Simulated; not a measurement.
Runs of the program on NbRh. The structure is tetragonal, space group P4/mmm (No. 123). Conventional cell: a = 2.842 Å, b = 2.842 Å, c = 3.809 Å, α = 90.00°, β = 90.00°, γ = 90.00°. Rh (site symmetry 4/mmm) is surrounded by 8 Nb at 2.77 Å and 4 Rh at 2.84 Å. Nb (site symmetry 4/mmm) is surrounded by 8 Rh at 2.77 Å and 4 Nb at 2.84 Å.

```csv
task,level,spin,cell,k mesh,points for each segment of the path,gap on the mesh (eV),pressure (GPa)
band structure,PBEsol,"SOC, no magnetisation",as given,7 × 7 × 5,14,none,(a)
band structure,PBE,"SOC, no magnetisation",as given,7 × 7 × 5,14,none,7.9
band structure,revPBE,off,as given,9 × 9 × 7,14,none,9.9
relaxation of cell and atoms,RPBE,off,relaxed,9 × 9 × 7,-,none,0.0
band structure,LDA,off,as given,9 × 9 × 7,14,none,-6.0
```

Alike in all rows: potentials or basis built-in PAW; cutoff (eV) 420; smearing fermi-dirac 0.05 eV.

Question: Fill in the values left out.

Answer: (a) -0.4.

Caveats: the PAW data sets come from PBE, with cores solved anew for the run's functional, which leaves a small shift of forces and pressure (some runs); the plane-wave basis is chosen anew once the cell has moved, so the energies of steps on either side of that aren't comparable (some runs).

A k mesh can miss the band edges, and rows without SOC leave out spin-orbit coupling on Nb, Rh.

A gap of «none» marks a metal or a gap under the smearing width.

Wall time of the runs with 2 atoms in the input: revPBE band structure, 2.4 s; LDA band structure, 2.5 s; RPBE cell relaxation, 6.5 s; PBE band structure with spin-orbit coupling, 11 s; PBEsol band structure with spin-orbit coupling, 18 s. They ran on 2 threads of Arm Neoverse V1 or Arm Neoverse V2. Each time covers all that its run computed. The hosts were shared, so the times are rough. The program was a development build.
